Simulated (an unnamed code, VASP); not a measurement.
# LiO in VASP and in the unnamed code

INCAR

```
SYSTEM = LiO
ALGO = Normal
EDIFF = 1E-7
ENCUT = 520
GGA = PE
ISIF = 2
ISMEAR = -1
LASPH = .True.
LCHARG = .False.
LREAL = .False.
LWAVE = .False.
NBANDS = 12
NELM = 60
PREC = Accurate
SIGMA = 0.05
```

KPOINTS

```
k-points
0
Gamma
  10 10 10
  0 0 0
```

Contents of POSCAR:

```
LiO
1.0
    2.5381210000      0.0000000000      0.0000000000
    0.0000000000      2.5381210000      0.0000000000
    0.0000000000      0.0000000000      2.5381210000
O Li
1 1
Direct
   -0.0054830000      0.0090780000     -0.0002920000
    0.4806940000      0.4933580000      0.5023150000
```

File input.yaml:

```yaml
crystal:
  lattice:
    - [2.538121, 0.0, 0.0]
    - [0.0, 2.538121, 0.0]
    - [0.0, 0.0, 2.538121]
  atoms:
    - { symbol: O, position: [-0.005483, 0.009078, -0.000292] }
    - { symbol: Li, position: [0.480694, 0.493358, 0.502315] }
hamiltonian:
  xc: pbe
  pseudopotentials: { kind: paw }
kpoints:
  mp_grid: { grid: [10, 10, 10] }
scf:
  occupations: { method: fermi_dirac, width: 0.05 }
output:
  forces: true
  stress: true
  eigenvalues: true
```

Change from the starting cell: atoms moved at random, drawn with an rms of 0.05 Å.

Alike in both runs: task single point; functional PBE; k mesh 10 × 10 × 10; occupations fermi-dirac, width 0.05 eV; no spin polarisation.

|  | VASP | unnamed code |
| --- | --- | --- |
| version | VASP 6.6.1 | unnamed code |
| potentials or method | VASP PAW PBE potentials, release 64 (O, Li_sv) | unnamed-code PAW |
| plane-wave cutoff (eV) | 520 | 420 |
| valence electrons in the cell | 9 | 9 |

|  | VASP | unnamed code | unnamed code less VASP |
| --- | --- | --- | --- |
| gap on the k mesh at the Fermi level (eV) | none | none | - |
| rms of the force components (eV/Å) | 0.036 | 0.036 | -0.0001 |

Atom by atom the forces differ by 0.000 eV/Å (rms over components). A gap of «none» marks a metal or a gap that the smearing closes.

Caveats: an odd number of electrons without spin polarisation forces a metal; a magnetic or distorted state may lie lower.

Cost of the runs:

|  | VASP | unnamed code |
| --- | --- | --- |
| wall time | not given | 4.3 s |
| run on | 1 core | 2 threads |
| processor | Intel Xeon 6975P-C (Granite Rapids) | Arm Neoverse V1 |
| launch command | `mpirun -np 1 vasp_std > vasp.out` | `dft run input.yaml --threads 2 --pin off --max-ram 5120MiB --backend cpu --events-out ev --progress --plain --runs-dir out` |

Each time is that of a single run on a host shared with other jobs, which can slow it. A run may also have computed things that aren't shown. The unnamed code was a development build.
